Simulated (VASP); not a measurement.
GaSe:

```
Ga Se
1.0
     1.88709    1.08951    8.70470
    -1.88709    1.08951    8.70470
     0.00000   -2.17902    8.70470
Ga Se
2 2
Direct
  0.95319 0.95319 0.95319
  0.04646 0.04646 0.04646
  0.24233 0.24233 0.24233
  0.42403 0.42403 0.42403
```

Measurements of this composition are mostly on another form, of space group No. 187.

Base run:

```yaml
Program: VASP 6.6.1
Functional: r2SCAN
Potentials_or_basis: VASP PAW PBE potentials, release 64 (Ga_d, Se)
Cutoff: 520 eV
k_mesh: 6 × 6 × 6
Occupations: gaussian, width 0.02 eV
Spin: no spin polarisation
```

Its results: band gap on the k mesh 1.80 eV, direct; pressure -0.1 GPa; largest force 0.033 eV/Å.

Problem. The run is repeated on the same cell with these changes: k mesh from 6 × 6 × 6 to 3 × 3 × 3. What comes out?

Solution. Band gap on the k mesh 2.21 eV, direct; pressure 1.1 GPa; largest force 0.046 eV/Å.

Caveats: some runs use coarse meshes; the PAW data sets were made with another functional, which shifts forces and pressure a little; an odd mesh through Γ misses points on the zone boundary, where band edges often lie (some runs).

Run times: of two timed runs behind this (r2SCAN single point; inputs of 4 atoms), the shorter needed 3.4 min of wall time and the longer 15 min, on one MPI rank of Intel Xeon 6975P-C (Granite Rapids). Launch command: `mpirun -np 1 vasp_std > vasp.out`. The hosts were shared with other jobs, which can slow a run.
